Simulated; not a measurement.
The calculation used DFT PBE, scalar-relativistic, plane waves, PAW. Settings: cutoff 420 eV, Γ-centred meshes spaced at most about 0.3 Å⁻¹, and about 0.25 Å⁻¹ or finer for metals (2π included), Gaussian smearing. No spin polarisation.

Energies over the elements count from the elements' standard structures at the same level, with no fitted energy shifts.

These are static total energies at zero pressure. For metals, differences of a few meV/atom aren't resolved.

Other known phases may be missing.

Formation energies in the Si–Ge system:

```
 phase                            lowest cell reached from  ΔE_f (eV/atom)
    Si                                         the element          -0.001
    Ge                                         the element          -0.003
 Si7Ge                            a Materials Project cell           0.007
 Si4Ge                 a cell proposed by chemical analogy           0.008
 Si3Ge                 a cell proposed by chemical analogy           0.011
Si5Ge2                                         random cell           0.192
 Si2Ge       3-, 4-connected net, elements by coordination           0.439
Si3Ge2                       Si/Ge ordered on a cell of Si           0.326
Si4Ge3                 a cell proposed by chemical analogy           0.012
  SiGe                            a Materials Project cell           0.027
Si2Ge3                                         random cell           0.875
 SiGe2  a relaxed cell, shaken at random and relaxed again           0.312
 SiGe3                 a cell proposed by chemical analogy           0.012
 SiGe4                                         random cell           0.466
 SiGe7                 a cell proposed by chemical analogy           0.007
```

The lowest database cells of Si (-0.001) and Ge (-0.003) lie slightly below the reference, hence the non-zero entries.

Q: Which phases lie on the convex hull?

A: Only the elements. Within 10 meV/atom of the hull, too near to call: Si7Ge, Si4Ge, SiGe7.

Q: Into what does Si3Ge decompose, and with what gain?

A: Into 75.0 % Si + 25.0 % Ge by atoms, gaining 13 meV/atom.

Q: Into what does SiGe decompose, and with what gain?

A: Into 50.0 % Si + 50.0 % Ge by atoms, gaining 29 meV/atom.

Some structure types and database cells were kept out of the candidates from the start, so a known form may be missing.
